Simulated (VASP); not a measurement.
The system is CaNi2.

```
CELL_PARAMETERS angstrom
0.00000 3.56266 3.56266
3.56266 0.00000 3.56266
3.56266 3.56266 0.00000
ATOMIC_POSITIONS crystal
Ni 0.12500 0.12500 0.62500
Ni 0.12500 0.62500 0.12500
Ni 0.62500 0.12500 0.12500
Ni 0.12500 0.12500 0.12500
Ca 0.75000 0.75000 0.75000
Ca 0.50000 0.50000 0.50000
```

The cell is a database's computed one.

- Program: VASP 6.6.1
- Task: relaxation of cell and atoms
- Functional: revPBE
- Dispersion: D3
- Potentials or basis: VASP PAW PBE potentials, release 64 (Ni, Ca_sv)
- Cutoff: 600 eV
- k mesh: 7 × 7 × 7
- Occupations: fermi-dirac, width 0.05 eV
- Spin: collinear spin, ferromagnetic start
- Starting moments: [1.0, 1.0, 1.0, 1.0, 0.0, 0.0] μB

At the start: pressure -3.2 GPa; volume 15.07 Å³/atom.

Q: Where does the relaxation end?

A: Over 5 steps the energy falls by 5.3 meV/atom and the volume is 14.57 Å³/atom (-3.3 %); space group Fd-3m (No. 227, to 0.05 Å); moment 0.00 μB per cell.

The path:
```
step  energy change (eV)  largest force (eV/Å)  pressure (GPa)  volume (Å³)
   1              0.0000                0.0000           -3.20        90.44
   2             -0.0299                0.0000            0.93        86.55
   3             -0.0321                0.0000            0.20        87.33
   4             -0.0320                0.0000           -0.11        87.50
   5             -0.0321                0.0000           -0.06        87.44
```

Final structure:
```cif
data_structure
_symmetry_space_group_name_H-M 'P 1'
_symmetry_Int_Tables_number 1
_cell_length_a 4.9821
_cell_length_b 4.9821
_cell_length_c 4.9821
_cell_angle_alpha 60.000
_cell_angle_beta 60.000
_cell_angle_gamma 60.000
_cell_volume 87.44
loop_
_atom_site_label
_atom_site_type_symbol
_atom_site_fract_x
_atom_site_fract_y
_atom_site_fract_z
_atom_site_occupancy
Ni1 Ni 0.12500 0.12500 0.62500 1
Ni2 Ni 0.12500 0.62500 0.12500 1
Ni3 Ni 0.62500 0.12500 0.12500 1
Ni4 Ni 0.12500 0.12500 0.12500 1
Ca1 Ca 0.75000 0.75000 0.75000 1
Ca2 Ca 0.50000 0.50000 0.50000 1
```

Caveat: the PAW data sets were made with another functional, which shifts forces and pressure a little; pairwise dispersion overbinds metals, which lowers pressure and volume.

Cost: the revPBE+D3 cell relaxation behind this (6 atoms in its input) took 11 min on one MPI rank of AMD EPYC 9R45 (Zen 5). Command: `mpirun -np 1 vasp_std > vasp.out`. The host was shared with other jobs, which can slow a run.
